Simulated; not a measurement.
# MnS2 (R-3m): majority and minority states

The geometry is a structure from the Materials Project, held fixed and not relaxed.

Functional, mesh and filling: LDA, 12×12×12 k mesh, Fermi–Dirac smearing of 0.05 eV. LAPW is all-electron LAPW. Site moments are integrated in spheres about the atoms. DFT+U (Dudarev's form): U = 4.0 eV on Mn d.

The input and its command:

```yaml
crystal:
  lattice:
    - [1.6810790954, 0.9705714683, 6.5283768419]
    - [-1.6810790954, 0.9705714683, 6.5283768419]
    - [0.0, -1.9411429365, 6.5283768419]
  atoms:
    - { symbol: Mn, position: [0.0, 0.0, 0.0], spin: 4.0 }
    - { symbol: S, position: [0.5999291, 0.5999291, 0.5999291] }
    - { symbol: S, position: [0.4000709, 0.4000709, 0.4000709] }
magnetization:
  spin_polarized: true
kpoints:
  mp_grid: { grid: [12, 12, 12] }
scf:
  occupations: { method: fermi_dirac, width: 0.05 }
hamiltonian:
  xc: lda
  pseudopotentials: { kind: all_electron, lapw: { basis_error: 0.001 } }
  hubbard: { sites: [{ species: Mn, l: d, u_eff: 4 }] }
output:
  forces: true
  stress: true
  eigenvalues: true
  hubbard: { sites: [{ species: Mn, l: d }] }
  populations: true
  dos: { projected: true, de: 0.1, e_range: [-10, 8] }
```

Command: `dft run input.yaml --threads 2 --pin off --max-ram 6144MiB --backend cpu --events-out ev --progress --plain --runs-dir out`

Problem. Give the density of states by spin, smoothed by a Gaussian of 0.15 eV.

Solution. 
```tsv
E − E_F (eV)	majority (states/eV/cell)	minority (states/eV/cell)
-7.00	0.19	0.00
-6.70	0.74	0.00
-6.40	1.45	0.00
-6.10	1.40	0.00
-5.80	1.80	0.09
-5.50	2.82	0.44
-5.20	1.89	0.64
-4.90	2.45	0.80
-4.60	2.54	1.89
-4.30	1.19	1.63
-4.00	0.74	0.83
-3.70	1.08	0.52
-3.40	1.61	0.83
-3.10	1.27	1.76
-2.80	0.70	2.89
-2.50	0.89	1.52
-2.20	1.30	1.26
-1.90	1.51	1.46
-1.60	1.20	1.10
-1.30	0.97	0.93
-1.00	0.87	0.70
-0.70	0.64	0.50
-0.40	0.49	0.19
-0.10	0.32	0.03
0.20	0.87	0.00
0.50	1.35	0.00
0.80	1.44	0.00
1.10	1.79	0.15
1.40	0.97	1.02
1.70	0.17	1.59
2.00	0.01	2.04
2.30	0.00	3.17
2.60	0.00	2.63
2.90	0.00	2.66
3.20	0.00	2.56
3.50	0.00	0.79
3.80	0.00	0.03
4.10	0.00	0.00
4.40	0.00	0.00
```
Site moments (μB): Mn1 3.53, S2 -0.22, S3 -0.22. Cell moment 3.00 μB.

Löwdin populations of d and f shells (filled inner shells left out):

| shell | up | down |
| --- | --- | --- |
| Mn1 3d | 4.51 | 0.91 |

The magnetic state is the one that this cell and start allow. It needn't be the compound's measured order, which may need a larger cell or be absent.

Timing: the run behind this (3 atoms in its input) took 16 min (wall time) on 2 threads of Intel Xeon Platinum 8175M (Skylake/Cascade Lake), with a peak memory of 3.1 GiB. The host was shared with other jobs. The program was a development build.
